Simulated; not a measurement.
# InP: the effect of functional

The system is InP.

```
In P
1.0
     4.24986    0.00000    0.00000
    -2.12493    3.68049    0.00000
     0.00000    0.00000    6.97414
In P
2 2
Direct
  0.33333 0.66667 0.00020
  0.66667 0.33333 0.50020
  0.33333 0.66667 0.37480
  0.66667 0.33333 0.87480
```

Measurements of this composition are mostly on another form, of space group No. 216.

The cell isn't the ideal one: volume scaled by 1.06.

Alike in all runs:

```yaml
Program: an electronic-structure code
Task: single point
Potentials_or_basis: all-electron LAPW, scalar-relativistic
Cutoff: 209 eV (chosen from the basis error)
Basis_error_allowed: 0.002 eV/atom
k_mesh: 7 × 7 × 4
Occupations: fermi-dirac, width 0.05 eV
Spin: no spin polarisation
```

```csv
functional,gap on the mesh (eV),pressure (GPa),largest force (eV/Å)
LDA,0.10,-5.5,0.02
PBEsol,0.24,-4.0,0.01
r2SCAN,?,?,?
```

Task: What does the run with functional r2SCAN give?

Result: gap on the mesh 0.76 eV; pressure -3.4 GPa; largest force 0.01 eV/Å.

Caveats: spin-orbit coupling is left out, which moves the levels of the heavy elements.

Runs at the PBE level aren't shown here.

Wall-clock times with 4 atoms in the input: LDA single point, 19 s; PBEsol single point, 21 s; r2SCAN single point, 23 s. They ran on 2 threads of Arm Neoverse V1. Each time covers all that its run computed. The hosts were shared, and the program was a development build.
